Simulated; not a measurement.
The system is YN.

```xyz
2
Lattice="0.0000 2.6480 2.6480 2.6480 0.0000 2.6480 2.6480 2.6480 0.0000" Properties=species:S:1:pos:R:3 pbc="T T T"
Y     0.0000    0.0000    0.0000
N     1.3240    1.3240    1.3240
```

The cell comes from a database or a generator and needn't be the stable form of this composition.

Below is the output of the program for this cell. Logs are shortened: lines on timing, memory, paths and dates and some standing lists are left out, and cuts for length are marked.

```text
Warning: output.stress: scf.convergence.dr2_threshold = 1e-7 eV (the SCF's general default) is looser than the 2e-10 eV advised for a printed stress (1e-10 eV for each atom of the cell: 2). What an SCF threshold leaves in a stress goes as its square root, and in the free energy as the threshold itself, and one threshold admits the most on a small cell: of the crystals measured, under no hybrid functional and no lock of the moments, on runs that ended without the residual-converged pass, on stresses that held no estimate of that error, the worst erred by over 100 MPa in a component at 1e-7 eV an atom and by under 5 at 1e-10. Set scf.convergence.dr2_threshold to 2e-10 eV or tighter. The threshold is an SCF's pass mark: one that does not reach it within its budget of iterations ends unconverged, or closes short of it on a stop that the run arms, and scf.convergence.dr2_threshold's page says what that costs each kind of run
Warning: output.stress: scf.exx.energy_threshold = 1e-6 eV is looser than the 2e-8 eV advised for a stress under a hybrid functional (1e-8 eV for each atom of the cell: 2). Every SCF of the exchange loop can meet its threshold on dr2 while the loop round them stops early: no threshold on dr2 bounds what that leaves in the stress. Set scf.exx.energy_threshold to 2e-8 eV or tighter. The threshold is the loop's pass mark: a loop that does not reach it within its budget of cycles ends unconverged, and scf.exx.energy_threshold's page has the law
scf.n_extra_bands = 6 over 8 filled bands (N_el = 16.0): the run solves 14 bands
GPUs: using 1 of 1 available (devices: 1).
Engine: dft, x86_64-unknown-linux-gnu
Pseudopotentials: kind: paw
Pseudopotential: Y, paw, valence charge 11, recommended cutoff 420 eV (normal), Y.paw
Pseudopotential: N, paw, valence charge 5, recommended cutoff 420 eV (normal), N.paw
Functional definition: unnamed
  parameter a_1 = 0.25
  parameter omega_1 = 0.207/angstrom
  exchange = pbe_x(mu = 0.12345679012345678) + (-a_1)*hjs_pbesol_x_sr(omega_1) + a_1*exact_x_sr(omega_1)
  correlation = pbe_c(beta = 0.046)
device memory: the entry about to start is reckoned to put 0.4 GiB on a device that reports 42.4 GiB free (of which the cap on the GPU budget leaves the run 18.0 GiB)
GPU FFT provider: cuFFT
GPU libraries: cuBLAS 13.8.2, cuFFT 12.4.0, cuSOLVER 12.3.4
Crystal: 2 atoms, lattice volume = 37.135 Å³
Basis set: ecut = 420 eV, 725 PW (Γ), exchange–correlation on 54×54×54 points (8 copies of the dense FFT grid, shifted against one another)
Bands: 14, of which v1, the nominal top of the filled ones, is band 8 counted from 1 (7 counted from 0)
Symmetry: 24 space group operations
Space group: F-43m (ITA 216), of the structure as read, at distance tolerance 3.3e-5 Å
k-points: 10 of 125 (time reversal used)
Non-local potential: Y, projectors of the file, l = 0: 3, l = 1: 2, l = 2: 2, l = 3: 1
Non-local potential: N, projectors of the file, l = 0: 2, l = 1: 2, l = 2: 1
[... 51 lines left out ...]
device memory: the entry about to start is reckoned to put 0.3 GiB on a device that reports 43.1 GiB free (of which the cap on the GPU budget leaves the run 18.0 GiB)
NSCF: frozen V_eff on 42 k-points, pencils in batches of 32, up to order 64
hybrid SCF converged: 2 outer / 10 inner (+3 warm-up), last move |dexx| = 2.22e-7 eV, tail = 5.19e-9 eV
Stability not checked: this state was not tested for a lower state beside it, because the functional holds exact exchange (a hybrid, or Hartree-Fock), whose exchange loop this test does not read (fock_operator; see scf.lower_state_search)
Free energy (F): -4195.557550 eV
Frozen-core exchange: fock
Harris-Foulkes:  -4195.557550 eV  (|F-HF|=3.64e-12)
Internal energy: -4195.557550 eV  (E = F + TS)
E sigma→0 (E₀):  -4195.557550 eV
Fermi energy:    8.870325 eV
--- Per-component energies (eV) ---
  E_band       = -129.022572
  E_kinetic    = 434.833867
  E_local      = -815.330542  (includes V_loc(G=0)·N_el)
  E_nonlocal   = 96.210472
  E_hartree    = 265.382529
  E_xc         = -186.475566
  E_vxc        = -219.303647  (∫ρ·V_xc dr)
  E_exx        = -40.504637  (= α·E_x^exact, valence–valence)
  E_paw        = -2919.468297  (= ΣΔE_a)
  E_vpaw       = -75.188561  (= ΣTr[D̂ρ^β])
  E_aug_tail   = 0.000091  (compensation charges beyond the density's cutoff)
  E_ewald      = -1029.950987
  E_core_change = -0.254480  (= ΣΔE_core)
  E_smearing   = -0.000000  (= −TS)
  E_closure    = -0.000000  (closes the sum)
  Σ components = -4195.557550   (vs F -4195.557550, Δ=0.00e0)
--- Forces (eV/Å), atoms counted from 1 ---
  atom   1  Y      0.00000000    -0.00000000     0.00000000
  atom   2  N     -0.00000000     0.00000000    -0.00000000
  max |Σ_I F_I| component: 2.78e-17 eV/Å
--- Stress (GPa, compression-positive) ---
       -5.026859       0.000000      -0.000000
        0.000000      -5.026859       0.000000
       -0.000000       0.000000      -5.026859
  P = ⅓ Tr σ = -5.0269 GPa (-50.269 kbar)
--- Band table (eV; the first three rows and the last of 10) ---
  k-point 0: bands = ["-35.4443", "-13.9869", "-13.9869", "-13.9869", "-5.6757", "5.8086", "5.8086", "5.8086", "10.3505", "14.2208", "14.2208", "17.4236", "17.4236", "17.4236"]
  k-point 1: bands = ["-35.4252", "-14.2610", "-14.0170", "-14.0170", "-5.3321", "5.4155", "6.0262", "6.0262", "11.8588", "13.7787", "13.7787", "16.6661", "18.0323", "18.0323"]
  k-point 2: bands = ["-35.3941", "-14.6633", "-14.0651", "-14.0651", "-4.8832", "5.6077", "6.3095", "6.3095", "12.9567", "14.1769", "14.1769", "15.4835", "17.0637", "17.0637"]
  k-point 9: bands = ["-35.3751", "-14.6316", "-14.3005", "-14.1732", "-4.5756", "5.5109", "6.3827", "7.2008", "11.0314", "13.1974", "15.1636", "16.8536", "17.5965", "18.9320"]
```

Task: Write the input and the command behind it.

Result: Band structure with HSEsol, no spin polarisation. The files as run (others can give the same):

input
```
crystal:
  lattice:
    - [0.0, 2.647993, 2.647993]
    - [2.647993, 0.0, 2.647993]
    - [2.647993, 2.647993, 0.0]
  atoms:
    - { symbol: "Y", position: [0.0, 0.0, 0.0] }
    - { symbol: "N", position: [0.25, 0.25, 0.25] }
hamiltonian:
  xc:
    exchange: hjs_pbesol
    correlation: pbesol
    exx: { coeff: 0.25, omega: 0.207 }
  pseudopotentials: { kind: paw }
kpoints:
  mp_grid: { grid: [5, 5, 5] }
  band_path:
    path:
      - [[0.0, 0.0, 0.0], [0.5, 0.0, 0.5], [0.5, 0.25, 0.75], [0.375, 0.375, 0.75], [0.0, 0.0, 0.0], [0.5, 0.5, 0.5], [0.625, 0.25, 0.625], [0.5, 0.25, 0.75], [0.5, 0.5, 0.5], [0.375, 0.375, 0.75]]
      - [[0.625, 0.25, 0.625], [0.5, 0.0, 0.5]]
    npoints: 4
scf:
  occupations: { method: fermi_dirac, width: 0.05 }
  n_extra_bands: 6
output:
  forces: true
  stress: true
  eigenvalues: true
  fatbands: false
```

Caveat: the k mesh misses the band edges, so the gap on the mesh is wider than the one along the path; the PAW data sets come from PBE, with cores solved anew for the run's functional, which leaves a small shift of forces and pressure; the thresholds are loose for stress.

The HSEsol band structure behind this (2 atoms in its input) took 27 s of wall time on one NVIDIA H100 GPU, with 2 threads of AMD EPYC 7R13 (Zen 3). The host was shared, so the time is rough. The program was a development build.
